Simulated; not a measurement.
# AlCo (Pm-3m): a series of runs

One crystal, AlCo, is run at these levels: PBEsol; tasks: single point.

Program: an electronic-structure code. These are calculated values, not measurements. Logs are shortened: lines on timing, memory, paths and dates and some standing lists are left out, and cuts for length are marked.

**1. Starting point**

The structure is cubic, space group Pm-3m (No. 221). The conventional cell has a = 2.819 Å, b = 2.819 Å, c = 2.819 Å, α = 90.00°, β = 90.00°, γ = 90.00°. Co (site symmetry m-3m) has 8 Al at 2.44 Å as nearest neighbours. Al (site symmetry m-3m) has 8 Co at 2.44 Å as nearest neighbours.

The cell is a database's computed one.

**2. Single point, PBEsol, collinear spin, ferromagnetic start**

Input file input.yaml:

```yaml
crystal:
  lattice:
    - [2.81940321, 0.0, 0.0]
    - [0.0, 2.81940321, 0.0]
    - [0.0, 0.0, 2.81940321]
  atoms:
    - { symbol: Co, position: [0.5, 0.5, 0.5], spin: 2.0 }
    - { symbol: Al, position: [0.0, 0.0, 0.0] }
hamiltonian:
  xc: pbesol
  pseudopotentials: { kind: paw }
magnetization:
  spin_polarized: true
  initial_magnetization: 2.0
  spin_locking: { lock_magnetization: hard }
kpoints:
  mp_grid: { grid: [8, 8, 8] }
scf:
  occupations: { method: fermi_dirac, width: 0.05 }
  lower_state_search: "off"
output:
  forces: true
  stress: true
  eigenvalues: true
  write_density: true
  write_potential: true
  elf: true
  volumetric_format: npy
```

Potentials or basis: built-in PAW.

Launch:

```bash
$ dft run input.yaml --threads 2 --pin off --max-ram 5632MiB --backend cpu --events-out ev --progress --plain --runs-dir out
```

Output:

```text
Warning: output.stress: scf.convergence.dr2_threshold = 1e-7 eV (the SCF's general default) is looser than the 2e-10 eV advised for a printed stress (1e-10 eV for each atom of the cell: 2). What an SCF threshold leaves in a stress goes as its square root, and in the free energy as the threshold itself, and one threshold admits the most on a small cell: of the crystals measured, under no hybrid functional and no lock of the moments, on runs that ended without the residual-converged pass, on stresses that held no estimate of that error, the worst erred by over 100 MPa in a component at 1e-7 eV an atom and by under 5 at 1e-10. Set scf.convergence.dr2_threshold to 2e-10 eV or tighter. The threshold is an SCF's pass mark: one that does not reach it within its budget of iterations ends unconverged, or closes short of it on a stop that the run arms, and scf.convergence.dr2_threshold's page says what that costs each kind of run
Warning: RAYON_NUM_THREADS=2 ignored (pool sized by the plan → 2); use --threads N
Engine: dft, x86_64-unknown-linux-gnu
Pseudopotentials: kind: paw
Pseudopotential: Co, paw, valence charge 17, recommended cutoff 420 eV (normal), Co.paw
Pseudopotential: Al, paw, valence charge 3, recommended cutoff 420 eV (normal), Al.paw
Functional definition: PBEsol
  exchange = pbesol_x
  correlation = pbesol_c
Crystal: 2 atoms, lattice volume = 22.412 Å³
Basis set: ecut = 420 eV, 461 PW (Γ), exchange–correlation on 40×40×40 points (8 copies of the dense FFT grid, shifted against one another)
Bands: 15, of which v1, the nominal top of the filled ones, is band 10 counted from 1 (9 counted from 0)
Symmetry: 48 space group operations
Space group: Pm-3m (ITA 221), of the structure as read, at distance tolerance 2.8e-5 Å
Magnetic group: BNS 221.92 (UNI 1594), of the structure as read, at distance tolerance 2.8e-5 Å
k-points: 35 of 512
Non-local potential: Co, projectors of the file, l = 0: 3, l = 1: 2, l = 2: 3, l = 3: 1
Non-local potential: Al, projectors of the file, l = 0: 2, l = 1: 2, l = 2: 1
PAW form: soft (Blöchl's): semilocal exchange-correlation on the pseudo side does not see the compensation charge
PAW frozen core: Co, regenerated for the run's functional, and the local potential with it (the file was generated under x = pbe(κ = 0.804, μ = 0.2195149727645171), c = pbe(β = 0.06672455060314922))
PAW frozen core: Al, regenerated for the run's functional, and the local potential with it (the file was generated under x = pbe(κ = 0.804, μ = 0.2195149727645171), c = pbe(β = 0.06672455060314922))
PAW one-centre angular grid: Co, 590 points (default); XC on 64 Gauss nodes
PAW one-centre angular grid: Al, 110 points (default); XC on 64 Gauss nodes
Initial density: superposition of atomic densities (chi_scale 0.1, normalization cell)
Starting moments: Σ|m| = 2 μB on 1 of 2 sites
Initial wavefunctions: pseudopotential atomic-orbital guess
Functional: x = pbesol(κ = 0.804, μ = 0.12345679012345678), c = pbesol(β = 0.046)
iter 1 solved again at ethr=1.35e-3 eV; its pass at ethr=3.10e-3 eV (dr2=2.71e-1 eV) is discarded
SCF iter   1: F=—  HF=-5617.646703 eV  |F-HF|=—  |Δ(HF+E_count)|=         —  Δρ=2.23e-2 (↑2.17e-2 ↓2.23e-2)  dr2=2.71e-1  dr2_m=4.67e-2  M=2.000 μB ∫|m|=2.000 μB  β_m=0.30  ethr=1.35e-3  ⟨swp⟩=1.0  Hψ=6463  notcnv=0
preconditioner: auto → none  [metal: Δε(μ)=0.017 eV  Ē_g=8.998 eV  σ=0.050 eV  W_gap=0.08  n_scr=6 (ndim 8)  ℏωp=27.2 eV  f_vac=0.000  D(μ)=2.40/eV (n_scr^D=26)  sad-step TF]
SCF iter   2: F=—  HF=-5617.617924 eV  |F-HF|=—  |Δ(HF+E_count)|=   2.88e-2  Δρ=1.72e-2 (↑1.69e-2 ↓1.72e-2)  dr2=1.90e-1  dr2_m=2.50e-2  M=2.000 μB ∫|m|=2.000 μB  β_m=0.65  ethr=1.35e-3  ⟨swp⟩=1.7  Hψ=1130  notcnv=0
SCF iter   3: F=—  HF=-5617.528783 eV  |F-HF|=—  |Δ(HF+E_count)|=   8.91e-2  Δρ=9.75e-3 (↑7.90e-3 ↓9.75e-3)  dr2=4.70e-2  dr2_m=4.57e-4  M=2.000 μB ∫|m|=2.000 μB  β_m=0.58  ethr=9.52e-4  ⟨swp⟩=2.2  Hψ=1831  notcnv=0
SCF iter   4: F=—  HF=-5617.531107 eV  |F-HF|=—  |Δ(HF+E_count)|=   2.32e-3  Δρ=1.20e-2 (↑8.51e-3 ↓1.20e-2)  dr2=6.03e-2  dr2_m=7.44e-4  M=2.000 μB ∫|m|=2.000 μB  β_m=0.43  ethr=2.35e-4  ⟨swp⟩=2.4  Hψ=2215  notcnv=0  defer=23
SCF iter   5: F=—  HF=-5617.522071 eV  |F-HF|=—  |Δ(HF+E_count)|=   9.04e-3  Δρ=2.12e-3 (↑1.53e-3 ↓2.12e-3)  dr2=1.67e-3  dr2_m=3.74e-5  M=2.000 μB ∫|m|=2.000 μB  β_m=0.65  ethr=2.35e-4  ⟨swp⟩=2.2  Hψ=1578  notcnv=0  defer=29
SCF iter   6: F=—  HF=-5617.521768 eV  |F-HF|=—  |Δ(HF+E_count)|=   3.03e-4  Δρ=1.67e-4 (↑1.59e-4 ↓1.67e-4)  dr2=1.58e-5  dr2_m=5.51e-7  M=2.000 μB ∫|m|=2.000 μB  β_m=0.79  ethr=8.37e-6  ⟨swp⟩=2.2  Hψ=1440  notcnv=0  defer=29
SCF iter   7: F=—  HF=-5617.521757 eV  |F-HF|=—  |Δ(HF+E_count)|=   1.09e-5  Δρ=1.88e-5 (↑1.62e-5 ↓1.88e-5)  dr2=5.92e-8  dr2_m=3.50e-8  M=2.000 μB ∫|m|=2.000 μB  β_m=0.86  ethr=5.00e-10  ⟨swp⟩=8.1  Hψ=7189  notcnv=0
SCF iter   8: F=-5617.521757 eV  HF=-5617.521757 eV  |F-HF|=7.07e-9  |Δ(HF+E_count)|=  3.98e-10  Δρ=6.59e-6 (↑6.59e-6 ↓2.93e-6)  dr2=7.81e-9  dr2_m=1.22e-9  M=2.000 μB ∫|m|=2.000 μB  ethr=2.96e-10  ⟨swp⟩=6.7  Hψ=4836  notcnv=0
SCF 1 converged in 8 iterations: F = -5617.521757 eV  dr2 = 7.81e-9
SCF converged after 8 iterations
Stability checked in part: among states of this total moment the steps that led to this state did not find it unstable. No probe was made; neither looks for a lower state of another moment (fixed_total_moment; see scf.lower_state_search)
Magnetization: 2.0000 μB (11.0000 up, 9.0000 down)
Absolute magnetization: 2.0000 μB (∫|ρ↑−ρ↓|, with the PAW one-centre terms)
Spin contamination: 0.0126 ħ² per cell (⟨S²⟩ above its minimum at these occupations)
Per-site moments (μB) at R_I (Å): [(1.7072729444100658, 1.0071908563906993), (0.076325046262892, 1.0071908563906993)]
Free energy (F): -5617.521757 eV
Harris-Foulkes:  -5617.521757 eV  (|F-HF|=7.07e-9)
Internal energy: -5617.501583 eV  (E = F + TS)
E sigma→0 (E₀):  -5617.511670 eV
Entropy (-TS):   -0.020175 eV (-10.087 meV/atom)
Fermi energy:    15.634318 (↑ 17.254271, ↓ 14.014365) eV
--- Per-component energies (eV) ---
  E_band       = -281.687177
  E_kinetic    = 483.792183
  E_local      = -3622.642394  (includes V_loc(G=0)·N_el)
  E_nonlocal   = 468.633026
  E_hartree    = 1559.877115
  E_xc         = -199.784135
  E_vxc        = -237.082231  (∫ρ·V_xc dr)
  E_paw        = -1939.536753  (= ΣΔE_a)
  E_vpaw       = -494.135495  (= ΣTr[D̂ρ^β])
  E_aug_tail   = 0.000080  (compensation charges beyond the density's cutoff)
  E_ewald      = -2368.048262
  E_core_change = 0.207558  (= ΣΔE_core)
  E_smearing   = -0.020175  (= −TS)
  E_closure    = 0.000000  (closes the sum)
  Σ components = -5617.521757   (vs F -5617.521757, Δ=0.00e0)
--- Forces (eV/Å), atoms counted from 1 ---
  atom   1  Co     0.00000000    -0.00000000     0.00000000
  atom   2  Al    -0.00000000     0.00000000     0.00000000
  max |Σ_I F_I| component: 1.47e-28 eV/Å
--- Stress (GPa, compression-positive) ---
       19.361738      -0.000000       0.000000
        0.000000      19.361738       0.000000
        0.000000      -0.000000      19.361738
  P = ⅓ Tr σ = 19.3617 GPa (193.617 kbar)
--- Band table (eV; the first three rows and the last of 70) ---
  k-point 0 ↑: bands = ["-81.0115", "-44.4104", "-44.4104", "-44.4104", "3.4325", "10.7329", "10.7329", "12.8360", "12.8360", "12.8360", "20.8333", "20.8333", "20.8333", "23.3917", "23.3917"]
  k-point 1 ↑: bands = ["-81.0109", "-44.4173", "-44.4099", "-44.4099", "3.7354", "10.7411", "10.8025", "12.7014", "12.7014", "12.8511", "18.5555", "21.2279", "21.2279", "23.3814", "25.3843"]
  k-point 2 ↑: bands = ["-81.0097", "-44.4338", "-44.4086", "-44.4086", "4.6252", "10.5648", "10.9764", "12.4035", "12.4035", "12.8879", "15.8330", "22.3094", "22.3094", "23.3522", "27.3378"]
  k-point 34 ↓: bands = ["-79.0974", "-42.5869", "-42.5869", "-42.5869", "11.0876", "11.0876", "11.0876", "15.2939", "15.2939", "17.4411", "17.4411", "17.4411", "19.6086", "20.7678", "20.7678"]
```

Run time: 1.5 s. Hardware: 2 threads of AMD EPYC 7R13 (Zen 3), shared host; peak memory 0.32 GiB.

Results:

| Property | Result |
| --- | --- |
| Free energy | -5617.5218 eV |
| Pressure | 19.4 GPa |
| Net moment | 2.00 μB per cell |
| Absolute moment | 2.00 μB per cell |
| Site moments | Co +1.71; Al +0.08 μB |

Caveat: the total moment is fixed, so each spin has its own Fermi level; the PAW data sets come from PBE, with cores solved anew for the run's functional, which leaves a small shift of forces and pressure; the thresholds are loose for stress.

**3. Single point, PBEsol, collinear spin, ferromagnetic start**

Input file input.yaml:

```yaml
crystal:
  lattice:
    - [2.81940321, 0.0, 0.0]
    - [0.0, 2.81940321, 0.0]
    - [0.0, 0.0, 2.81940321]
  atoms:
    - { symbol: Co, position: [0.5, 0.5, 0.5], spin: 2.5 }
    - { symbol: Al, position: [0.0, 0.0, 0.0] }
hamiltonian:
  xc: pbesol
  pseudopotentials: { kind: paw }
magnetization:
  spin_polarized: true
  initial_magnetization: 2.5
  spin_locking: { lock_magnetization: hard }
kpoints:
  mp_grid: { grid: [8, 8, 8] }
scf:
  occupations: { method: fermi_dirac, width: 0.05 }
  lower_state_search: "off"
output:
  forces: true
  stress: true
  eigenvalues: true
```

Potentials or basis: built-in PAW.

Launch:

```bash
$ dft run input.yaml --threads 2 --pin off --max-ram 5632MiB --backend cpu --events-out ev --progress --plain --runs-dir out
```

Run time: 1.1 s. Hardware: 2 threads of AMD EPYC 7R13 (Zen 3), shared host; peak memory 0.32 GiB.

The run converged. Its results:

```
Free energy     : -5616.6291 eV
Pressure        : 29.3 GPa
Net moment      : 2.50 μB per cell
Absolute moment : 2.50 μB per cell
Site moments    : Co +2.04; Al +0.13 μB
```

Caveat: the pressure on the cell as given is tens of GPa; the total moment is fixed, so each spin has its own Fermi level; the PAW data sets come from PBE, with cores solved anew for the run's functional, which leaves a small shift of forces and pressure; the thresholds are loose for stress.

**4. Single point, PBEsol, collinear spin, ferromagnetic start**

Edit input.yaml of step 3 so:

```diff
@@ -6,3 +6,3 @@
   atoms:
-    - { symbol: Co, position: [0.5, 0.5, 0.5], spin: 2.5 }
+    - { symbol: Co, position: [0.5, 0.5, 0.5], spin: 3.0 }
     - { symbol: Al, position: [0.0, 0.0, 0.0] }
@@ -13,3 +13,3 @@
   spin_polarized: true
-  initial_magnetization: 2.5
+  initial_magnetization: 3.0
   spin_locking: { lock_magnetization: hard }
```

Potentials or basis: built-in PAW.

Launch:

```bash
$ dft run input.yaml --threads 2 --pin off --max-ram 5632MiB --backend cpu --events-out ev --progress --plain --runs-dir out
```

Output:

```text
Warning: output.stress: scf.convergence.dr2_threshold = 1e-7 eV (the SCF's general default) is looser than the 2e-10 eV advised for a printed stress (1e-10 eV for each atom of the cell: 2). What an SCF threshold leaves in a stress goes as its square root, and in the free energy as the threshold itself, and one threshold admits the most on a small cell: of the crystals measured, under no hybrid functional and no lock of the moments, on runs that ended without the residual-converged pass, on stresses that held no estimate of that error, the worst erred by over 100 MPa in a component at 1e-7 eV an atom and by under 5 at 1e-10. Set scf.convergence.dr2_threshold to 2e-10 eV or tighter. The threshold is an SCF's pass mark: one that does not reach it within its budget of iterations ends unconverged, or closes short of it on a stop that the run arms, and scf.convergence.dr2_threshold's page says what that costs each kind of run
Warning: RAYON_NUM_THREADS=2 ignored (pool sized by the plan → 2); use --threads N
Engine: dft, x86_64-unknown-linux-gnu
Pseudopotentials: kind: paw
Pseudopotential: Co, paw, valence charge 17, recommended cutoff 420 eV (normal), Co.paw
Pseudopotential: Al, paw, valence charge 3, recommended cutoff 420 eV (normal), Al.paw
Functional definition: PBEsol
  exchange = pbesol_x
  correlation = pbesol_c
Crystal: 2 atoms, lattice volume = 22.412 Å³
Basis set: ecut = 420 eV, 461 PW (Γ), exchange–correlation on 40×40×40 points (8 copies of the dense FFT grid, shifted against one another)
Bands: 16, of which v1, the nominal top of the filled ones, is band 10 counted from 1 (9 counted from 0)
Symmetry: 48 space group operations
Space group: Pm-3m (ITA 221), of the structure as read, at distance tolerance 2.8e-5 Å
Magnetic group: BNS 221.92 (UNI 1594), of the structure as read, at distance tolerance 2.8e-5 Å
k-points: 35 of 512
Non-local potential: Co, projectors of the file, l = 0: 3, l = 1: 2, l = 2: 3, l = 3: 1
Non-local potential: Al, projectors of the file, l = 0: 2, l = 1: 2, l = 2: 1
PAW form: soft (Blöchl's): semilocal exchange-correlation on the pseudo side does not see the compensation charge
PAW frozen core: Co, regenerated for the run's functional, and the local potential with it (the file was generated under x = pbe(κ = 0.804, μ = 0.2195149727645171), c = pbe(β = 0.06672455060314922))
PAW frozen core: Al, regenerated for the run's functional, and the local potential with it (the file was generated under x = pbe(κ = 0.804, μ = 0.2195149727645171), c = pbe(β = 0.06672455060314922))
PAW one-centre angular grid: Co, 590 points (default); XC on 64 Gauss nodes
PAW one-centre angular grid: Al, 110 points (default); XC on 64 Gauss nodes
Initial density: superposition of atomic densities (chi_scale 0.1, normalization cell)
Starting moments: Σ|m| = 3 μB on 1 of 2 sites
Initial wavefunctions: pseudopotential atomic-orbital guess
Functional: x = pbesol(κ = 0.804, μ = 0.12345679012345678), c = pbesol(β = 0.046)
SCF iter   1: F=—  HF=-5615.627029 eV  |F-HF|=—  |Δ(HF+E_count)|=         —  Δρ=6.07e-2 (↑6.07e-2 ↓2.59e-2)  dr2=6.95e-1  dr2_m=1.96e-1  M=3.000 μB ∫|m|=3.000 μB  β_m=0.30  ethr=3.10e-3  ⟨swp⟩=4.8  Hψ=5039  notcnv=0
preconditioner: auto → none  [metal: Δε(μ)=0.023 eV  Ē_g=12.800 eV  σ=0.050 eV  W_gap=0.11  n_scr=6 (ndim 8)  ℏωp=27.2 eV  f_vac=0.000  D(μ)=3.06/eV (n_scr^D=32)  sad-step TF]
SCF iter   2: F=—  HF=-5615.569061 eV  |F-HF|=—  |Δ(HF+E_count)|=   5.80e-2  Δρ=3.20e-2 (↑3.20e-2 ↓2.64e-2)  dr2=1.20e-1  dr2_m=1.50e-1  M=3.000 μB ∫|m|=3.000 μB  β_m=0.46  ethr=3.10e-3  ⟨swp⟩=2.0  Hψ=1994  notcnv=0  defer=61
[... 10 lines left out ...]
Stability checked in part: among states of this total moment the steps that led to this state did not find it unstable. No probe was made; neither looks for a lower state of another moment (fixed_total_moment; see scf.lower_state_search)
Magnetization: 3.0000 μB (11.5000 up, 8.5000 down)
Absolute magnetization: 3.0000 μB (∫|ρ↑−ρ↓|, with the PAW one-centre terms)
Spin contamination: 0.0099 ħ² per cell (⟨S²⟩ above its minimum at these occupations)
Per-site moments (μB) at R_I (Å): [(2.336039332569509, 1.0071908563906993), (0.20448814466012255, 1.0071908563906993)]
Free energy (F): -5615.558567 eV
Harris-Foulkes:  -5615.558567 eV  (|F-HF|=4.09e-9)
Internal energy: -5615.532358 eV  (E = F + TS)
E sigma→0 (E₀):  -5615.545462 eV
Entropy (-TS):   -0.026209 eV (-13.105 meV/atom)
Fermi energy:    15.982691 (↑ 18.278594, ↓ 13.686787) eV
--- Per-component energies (eV) ---
  E_band       = -288.764558
  E_kinetic    = 483.479589
  E_local      = -3610.020581  (includes V_loc(G=0)·N_el)
  E_nonlocal   = 467.640886
  E_hartree    = 1549.271793
  E_xc         = -200.125510
  E_vxc        = -237.493375  (∫ρ·V_xc dr)
  E_paw        = -1937.937910  (= ΣΔE_a)
  E_vpaw       = -490.921236  (= ΣTr[D̂ρ^β])
  E_aug_tail   = 0.000080  (compensation charges beyond the density's cutoff)
  E_ewald      = -2368.048262
  E_core_change = 0.207558  (= ΣΔE_core)
  E_smearing   = -0.026209  (= −TS)
  E_closure    = 0.000000  (closes the sum)
  Σ components = -5615.558567   (vs F -5615.558567, Δ=0.00e0)
--- Forces (eV/Å), atoms counted from 1 ---
  atom   1  Co     0.00000000    -0.00000000    -0.00000000
  atom   2  Al    -0.00000000     0.00000000     0.00000000
  max |Σ_I F_I| component: 1.72e-28 eV/Å
--- Stress (GPa, compression-positive) ---
       39.856323       0.000000       0.000000
        0.000000      39.856323       0.000000
        0.000000       0.000000      39.856323
  P = ⅓ Tr σ = 39.8563 GPa (398.563 kbar)
--- Band table (eV; the first three rows and the last of 70) ---
  k-point 0 ↑: bands = ["-81.9590", "-45.3343", "-45.3343", "-45.3343", "3.2645", "10.1153", "10.1153", "11.9532", "11.9532", "11.9532", "20.6627", "20.6627", "20.6627", "23.1511", "23.1511", "30.1987"]
  k-point 1 ↑: bands = ["-81.9585", "-45.3408", "-45.3337", "-45.3337", "3.5675", "10.1413", "10.1785", "11.8325", "11.8325", "11.9670", "18.3113", "21.0460", "21.0460", "23.1602", "25.1934", "31.1850"]
  k-point 2 ↑: bands = ["-81.9573", "-45.3567", "-45.3325", "-45.3325", "4.4567", "10.0538", "10.3355", "11.5621", "11.5621", "12.0006", "15.4602", "22.1069", "22.1069", "23.1851", "27.1686", "30.9611"]
  k-point 34 ↓: bands = ["-79.3858", "-42.8612", "-42.8612", "-42.8612", "11.1164", "11.1164", "11.1164", "14.9935", "14.9935", "17.5941", "17.5941", "17.5941", "19.9577", "20.8448", "20.8448", "20.8448"]
```

It took 0.87 s on 2 threads of AMD EPYC 7R13 (Zen 3), shared host; peak memory 0.3 GiB.

Results:

* Free energy: -5615.5586 eV
* Pressure: 39.9 GPa
* Net moment: 3.00 μB per cell
* Absolute moment: 3.00 μB per cell
* Site moments: Co +2.34; Al +0.20 μB

Caveat: the pressure on the cell as given is tens of GPa; the total moment is fixed, so each spin has its own Fermi level; the PAW data sets come from PBE, with cores solved anew for the run's functional, which leaves a small shift of forces and pressure; the thresholds are loose for stress.

(Continued in part 2 of 2.)
